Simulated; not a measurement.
# Au (Fm-3m): notebook, part 2 of 2

Earlier steps stand in the parts before.

### 3 Single point, r2SCAN+D3(BJ), 15.84 Å³/atom (volume scaled by 0.94)

The input, input.yaml:

```yaml
crystal:
  lattice:
    - [0.0, 1.9934577312, 1.9934577312]
    - [1.9934577312, 0.0, 1.9934577312]
    - [1.9934577312, 1.9934577312, 0.0]
  atoms:
    - { symbol: Au, position: [0.0, 0.0, 0.0] }
kpoints:
  mp_grid: { grid: [11, 11, 11] }
scf:
  occupations: { method: tetrahedron }
hamiltonian:
  xc: r2scan
  dispersion: d3bj
  pseudopotentials:
    kind: all_electron
    lapw: { basis_error: 0.001 }
    relativity: none
output:
  forces: true
  stress: true
  eigenvalues: true
```

Potentials or basis: all-electron LAPW, non-relativistic.

Command:

```bash
$ dft run input.yaml --threads 1 --pin off --max-ram 2560MiB --backend cpu --events-out ev --progress --plain --runs-dir out
```

Run time: 13 s. Hardware: 1 thread of Intel Xeon Platinum 8488C (Sapphire Rapids), shared host; peak memory 0.34 GiB.

Results (log left out):

| Quantity | Value |
| --- | --- |
| Free energy | -486262.7352 eV |
| Pressure | 49.7 GPa |
| Band gap on the k mesh | none (metal or under the smearing width) |

Caveat: relativity is left out, which matters for the heavier elements; pairwise dispersion overbinds metals, which lowers pressure and volume; with tetrahedron occupations forces and stress needn't match the slope of the energy; the dispersion damping was fitted for another functional or another form of the correction.

### 4 Single point, r2SCAN+D3(BJ), 16.18 Å³/atom (volume scaled by 0.96)

Edit input.yaml of step 3 so:

```diff
@@ -2,5 +2,5 @@
   lattice:
-    - [0.0, 1.9934577312, 1.9934577312]
-    - [1.9934577312, 0.0, 1.9934577312]
-    - [1.9934577312, 1.9934577312, 0.0]
+    - [0.0, 2.0074966285, 2.0074966285]
+    - [2.0074966285, 0.0, 2.0074966285]
+    - [2.0074966285, 2.0074966285, 0.0]
   atoms:
```

Command:

```bash
$ dft run input.yaml --threads 1 --pin off --max-ram 2560MiB --backend cpu --events-out ev --progress --plain --runs-dir out
```

Run time: 14 s. Hardware: 1 thread of Intel Xeon Platinum 8488C (Sapphire Rapids), shared host; peak memory 0.34 GiB.

It converged, with:

```
Free energy            : -486262.8327 eV
Pressure               : 43.0 GPa
Band gap on the k mesh : none (metal or under the smearing width)
```

Caveat: relativity is left out, which matters for the heavier elements; pairwise dispersion overbinds metals, which lowers pressure and volume; with tetrahedron occupations forces and stress needn't match the slope of the energy; the dispersion damping was fitted for another functional or another form of the correction.

### 5 Single point, r2SCAN+D3(BJ), 16.52 Å³/atom (volume scaled by 0.98)

Edit input.yaml of step 4 so:

```diff
@@ -2,5 +2,5 @@
   lattice:
-    - [0.0, 2.0074966285, 2.0074966285]
-    - [2.0074966285, 0.0, 2.0074966285]
-    - [2.0074966285, 2.0074966285, 0.0]
+    - [0.0, 2.0213418704, 2.0213418704]
+    - [2.0213418704, 0.0, 2.0213418704]
+    - [2.0213418704, 2.0213418704, 0.0]
   atoms:
```

Command:

```bash
$ dft run input.yaml --threads 1 --pin off --max-ram 2560MiB --backend cpu --events-out ev --progress --plain --runs-dir out
```

It took 13 s on 1 thread of Intel Xeon Platinum 8488C (Sapphire Rapids), shared host; peak memory 0.34 GiB.

The run converged. Its results:

- Free energy: -486262.9169 eV
- Pressure: 37.1 GPa
- Band gap on the k mesh: none (metal or under the smearing width)

Caveat: relativity is left out, which matters for the heavier elements; pairwise dispersion overbinds metals, which lowers pressure and volume; with tetrahedron occupations forces and stress needn't match the slope of the energy; the dispersion damping was fitted for another functional or another form of the correction.

### 6 Single point, r2SCAN+D3(BJ), 16.85 Å³/atom

Edit input.yaml of step 5 so:

```diff
@@ -2,5 +2,5 @@
   lattice:
-    - [0.0, 2.0213418704, 2.0213418704]
-    - [2.0213418704, 0.0, 2.0213418704]
-    - [2.0213418704, 2.0213418704, 0.0]
+    - [0.0, 2.035, 2.035]
+    - [2.035, 0.0, 2.035]
+    - [2.035, 2.035, 0.0]
   atoms:
```

Potentials or basis: all-electron LAPW, non-relativistic.

Command:

```bash
$ dft run input.yaml --threads 1 --pin off --max-ram 2560MiB --backend cpu --events-out ev --progress --plain --runs-dir out
```

Wall time 12 s (1 thread of Intel Xeon Platinum 8488C (Sapphire Rapids), shared host); peak memory 0.34 GiB.

Results (log left out):

| Item | Value |
| --- | --- |
| Free energy | -486262.9892 eV |
| Pressure | 31.8 GPa |
| Band gap on the k mesh | none (metal or under the smearing width) |

Caveat: relativity is left out, which matters for the heavier elements; pairwise dispersion overbinds metals, which lowers pressure and volume; with tetrahedron occupations forces and stress needn't match the slope of the energy; the dispersion damping was fitted for another functional or another form of the correction.

### 7 Single point, r2SCAN+D3(BJ), 17.19 Å³/atom (volume scaled by 1.02)

Edit input.yaml of step 6 so:

```diff
@@ -2,5 +2,5 @@
   lattice:
-    - [0.0, 2.035, 2.035]
-    - [2.035, 0.0, 2.035]
-    - [2.035, 2.035, 0.0]
+    - [0.0, 2.048477214, 2.048477214]
+    - [2.048477214, 0.0, 2.048477214]
+    - [2.048477214, 2.048477214, 0.0]
   atoms:
```

Command:

```bash
$ dft run input.yaml --threads 1 --pin off --max-ram 2560MiB --backend cpu --events-out ev --progress --plain --runs-dir out
```

It took 7.6 s on 1 thread of Intel Xeon Platinum 8488C (Sapphire Rapids), shared host; peak memory 0.34 GiB.

It converged, with:

| Item | Value |
| --- | --- |
| Free energy | -486263.0510 eV |
| Pressure | 27.0 GPa |
| Band gap on the k mesh | none (metal or under the smearing width) |

Caveat: relativity is left out, which matters for the heavier elements; pairwise dispersion overbinds metals, which lowers pressure and volume; with tetrahedron occupations forces and stress needn't match the slope of the energy; the dispersion damping was fitted for another functional or another form of the correction.

### 8 Single point, r2SCAN+D3(BJ), 17.53 Å³/atom (volume scaled by 1.04)

Edit input.yaml of step 7 so:

```diff
@@ -2,5 +2,5 @@
   lattice:
-    - [0.0, 2.048477214, 2.048477214]
-    - [2.048477214, 0.0, 2.048477214]
-    - [2.048477214, 2.048477214, 0.0]
+    - [0.0, 2.0617793868, 2.0617793868]
+    - [2.0617793868, 0.0, 2.0617793868]
+    - [2.0617793868, 2.0617793868, 0.0]
   atoms:
```

Command:

```bash
$ dft run input.yaml --threads 1 --pin off --max-ram 2560MiB --backend cpu --events-out ev --progress --plain --runs-dir out
```

Run time: 13 s. Hardware: 1 thread of Intel Xeon Platinum 8488C (Sapphire Rapids), shared host; peak memory 0.34 GiB.

It converged, with:

* Free energy: -486263.1034 eV
* Pressure: 22.8 GPa
* Band gap on the k mesh: none (metal or under the smearing width)

Caveat: relativity is left out, which matters for the heavier elements; pairwise dispersion overbinds metals, which lowers pressure and volume; with tetrahedron occupations forces and stress needn't match the slope of the energy; the dispersion damping was fitted for another functional or another form of the correction.

### 9 Single point, r2SCAN+D3(BJ), 17.87 Å³/atom (volume scaled by 1.06)

Edit input.yaml of step 8 so:

```diff
@@ -2,5 +2,5 @@
   lattice:
-    - [0.0, 2.0617793868, 2.0617793868]
-    - [2.0617793868, 0.0, 2.0617793868]
-    - [2.0617793868, 2.0617793868, 0.0]
+    - [0.0, 2.0749120936, 2.0749120936]
+    - [2.0749120936, 0.0, 2.0749120936]
+    - [2.0749120936, 2.0749120936, 0.0]
   atoms:
```

Potentials or basis: all-electron LAPW, non-relativistic.

Command:

```bash
$ dft run input.yaml --threads 1 --pin off --max-ram 2560MiB --backend cpu --events-out ev --progress --plain --runs-dir out
```

It took 12 s on 1 thread of Intel Xeon Platinum 8488C (Sapphire Rapids), shared host; peak memory 0.34 GiB.

The run converged. Its results:

```
Free energy            : -486263.1474 eV
Pressure               : 19.0 GPa
Band gap on the k mesh : none (metal or under the smearing width)
```

Caveat: relativity is left out, which matters for the heavier elements; pairwise dispersion overbinds metals, which lowers pressure and volume; with tetrahedron occupations forces and stress needn't match the slope of the energy; the dispersion damping was fitted for another functional or another form of the correction.

### 10 Equation of state, r2SCAN+D3(BJ)

Potentials or basis: all-electron LAPW, non-relativistic.

This step only gathers the single runs of the series.

What came out:

- Equilibrium volume: outside the volumes run

Energy against volume, from the lowest point:
| volume (Å³/atom) | energy (meV/atom) |
| --- | --- |
| 15.843 | 412.17 |
| 16.181 | 314.71 |
| 16.518 | 230.54 |
| 16.855 | 158.19 |
| 17.192 | 96.37 |
| 17.529 | 43.98 |
| 17.866 | 0.00 |

Caveat: relativity is left out, which matters for the heavier elements; with tetrahedron occupations forces and stress needn't match the slope of the energy; the dispersion damping was fitted for another functional or another form of the correction.
